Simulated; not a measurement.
# CoPtO2 (R-3m): notebook, part 2 of 2

## (6) Single point, PBEsol, collinear spin, ferromagnetic start, 10.05 Å³/atom (volume scaled by 0.98)

File input.yaml:

```yaml
crystal:
  lattice:
    - [1.4027913101, 0.8099019405, 5.8995262364]
    - [-1.4027913101, 0.8099019405, 5.8995262364]
    - [0.0, -1.619803881, 5.8995262364]
  atoms:
    - { symbol: Pt, position: [0.0, 0.0, 0.0] }
    - { symbol: Co, position: [0.5, 0.5, 0.5], spin: 2.0 }
    - { symbol: O, position: [0.11224403, 0.11224403, 0.11224403] }
    - { symbol: O, position: [0.88775597, 0.88775597, 0.88775597] }
kpoints:
  mp_grid: { grid: [11, 11, 11] }
scf:
  occupations: { method: fermi_dirac, width: 0.05 }
hamiltonian:
  xc: pbesol
  pseudopotentials: { kind: all_electron, lapw: { basis_error: 0.001 } }
magnetization:
  spin_polarized: true
output:
  forces: true
  stress: true
  eigenvalues: true
```

Potentials or basis: all-electron LAPW, scalar-relativistic.

Run with:

```console
> dft run input.yaml --threads 4 --pin off --max-ram 12288MiB --backend cpu --events-out ev --progress --plain --runs-dir out
```

Wall time 2 min (4 threads of Intel Xeon Platinum 8259CL at 2.50GHz (Skylake/Cascade Lake), shared host); peak memory 2.1 GiB.

Results (log left out):

```
Free energy            : -542784.7249 eV
Pressure               : 0.6 GPa
Largest force          : 0.044 eV/Å
Band gap on the k mesh : none (metal or under the smearing width)
Net moment             : 0.00 μB per cell
Absolute moment        : 0.00 μB per cell
```

Caveat: the starting moments collapsed, and a magnetic state may lie lower; semilocal functionals often make such compounds metallic where correlation or magnetic order opens a gap, which also shifts bond lengths; the starting moments weren't kept.

## (7) Single point, PBEsol, collinear spin, ferromagnetic start, 10.26 Å³/atom

Changes to input.yaml since step 6:

```diff
@@ -2,5 +2,5 @@
   lattice:
-    - [1.4027913101, 0.8099019405, 5.8995262364]
-    - [-1.4027913101, 0.8099019405, 5.8995262364]
-    - [0.0, -1.619803881, 5.8995262364]
+    - [1.4122699173, 0.8153744169, 5.9393891094]
+    - [-1.4122699173, 0.8153744169, 5.9393891094]
+    - [0.0, -1.6307488338, 5.9393891094]
   atoms:
```

Run with:

```console
> dft run input.yaml --threads 4 --pin off --max-ram 12288MiB --backend cpu --events-out ev --progress --plain --runs-dir out
```

Wall time 2.1 min (4 threads of Intel Xeon Platinum 8259CL at 2.50GHz (Skylake/Cascade Lake), shared host); peak memory 2.1 GiB.

Results (log left out):

- Free energy: -542784.7137 eV
- Pressure: -4.8 GPa
- Largest force: 0.005 eV/Å
- Band gap on the k mesh: none (metal or under the smearing width)
- Net moment: 0.00 μB per cell
- Absolute moment: 0.00 μB per cell

Caveat: the starting moments collapsed, and a magnetic state may lie lower; semilocal functionals often make such compounds metallic where correlation or magnetic order opens a gap, which also shifts bond lengths; the starting moments weren't kept.

## (8) Single point, PBEsol, collinear spin, ferromagnetic start, 10.46 Å³/atom (volume scaled by 1.02)

Changes to input.yaml since step 7:

```diff
@@ -2,5 +2,5 @@
   lattice:
-    - [1.4122699173, 0.8153744169, 5.9393891094]
-    - [-1.4122699173, 0.8153744169, 5.9393891094]
-    - [0.0, -1.6307488338, 5.9393891094]
+    - [1.4216229708, 0.8207744048, 5.9787239584]
+    - [-1.4216229708, 0.8207744048, 5.9787239584]
+    - [0.0, -1.6415488097, 5.9787239584]
   atoms:
```

Run with:

```console
> dft run input.yaml --threads 4 --pin off --max-ram 12288MiB --backend cpu --events-out ev --progress --plain --runs-dir out
```

It took 2 min on 4 threads of Intel Xeon Platinum 8259CL at 2.50GHz (Skylake/Cascade Lake), shared host; peak memory 2 GiB.

It converged, with:

```
Free energy            : -542784.6765 eV
Pressure               : -9.6 GPa
Largest force          : 0.031 eV/Å
Band gap on the k mesh : none (metal or under the smearing width)
Net moment             : 0.00 μB per cell
Absolute moment        : 0.00 μB per cell
```

Caveat: the starting moments collapsed, and a magnetic state may lie lower; semilocal functionals often make such compounds metallic where correlation or magnetic order opens a gap, which also shifts bond lengths; the starting moments weren't kept.

## (9) Single point, PBEsol, collinear spin, ferromagnetic start, 10.67 Å³/atom (volume scaled by 1.04)

Changes to input.yaml since step 8:

```diff
@@ -2,5 +2,5 @@
   lattice:
-    - [1.4216229708, 0.8207744048, 5.9787239584]
-    - [-1.4216229708, 0.8207744048, 5.9787239584]
-    - [0.0, -1.6415488097, 5.9787239584]
+    - [1.4308545474, 0.8261042581, 6.0175479291]
+    - [-1.4308545474, 0.8261042581, 6.0175479291]
+    - [0.0, -1.6522085162, 6.0175479291]
   atoms:
```

Potentials or basis: all-electron LAPW, scalar-relativistic.

Run with:

```console
> dft run input.yaml --threads 4 --pin off --max-ram 12288MiB --backend cpu --events-out ev --progress --plain --runs-dir out
```

Wall time 1.9 min (4 threads of Intel Xeon Platinum 8259CL at 2.50GHz (Skylake/Cascade Lake), shared host); peak memory 2 GiB.

Results (log left out):

```
Free energy            : -542784.6164 eV
Pressure               : -13.8 GPa
Largest force          : 0.067 eV/Å
Band gap on the k mesh : none (metal or under the smearing width)
Net moment             : 0.00 μB per cell
Absolute moment        : 0.00 μB per cell
```

Caveat: the starting moments collapsed, and a magnetic state may lie lower; semilocal functionals often make such compounds metallic where correlation or magnetic order opens a gap, which also shifts bond lengths; the starting moments weren't kept.

## (10) Single point, PBEsol, collinear spin, ferromagnetic start, 10.87 Å³/atom (volume scaled by 1.06)

Changes to input.yaml since step 9:

```diff
@@ -2,5 +2,5 @@
   lattice:
-    - [1.4308545474, 0.8261042581, 6.0175479291]
-    - [-1.4308545474, 0.8261042581, 6.0175479291]
-    - [0.0, -1.6522085162, 6.0175479291]
+    - [1.4399685164, 0.8313662105, 6.0558772933]
+    - [-1.4399685164, 0.8313662105, 6.0558772933]
+    - [0.0, -1.6627324211, 6.0558772933]
   atoms:
```

Run with:

```console
> dft run input.yaml --threads 4 --pin off --max-ram 12288MiB --backend cpu --events-out ev --progress --plain --runs-dir out
```

Wall time 2.1 min (4 threads of Intel Xeon Platinum 8259CL at 2.50GHz (Skylake/Cascade Lake), shared host); peak memory 2 GiB.

It converged, with:

| Property | Result |
| --- | --- |
| Free energy | -542784.5359 eV |
| Pressure | -17.5 GPa |
| Largest force | 0.102 eV/Å |
| Band gap on the k mesh | none (metal or under the smearing width) |
| Net moment | 0.00 μB per cell |
| Absolute moment | 0.00 μB per cell |

Caveat: the starting moments collapsed, and a magnetic state may lie lower; semilocal functionals often make such compounds metallic where correlation or magnetic order opens a gap, which also shifts bond lengths; the starting moments weren't kept.
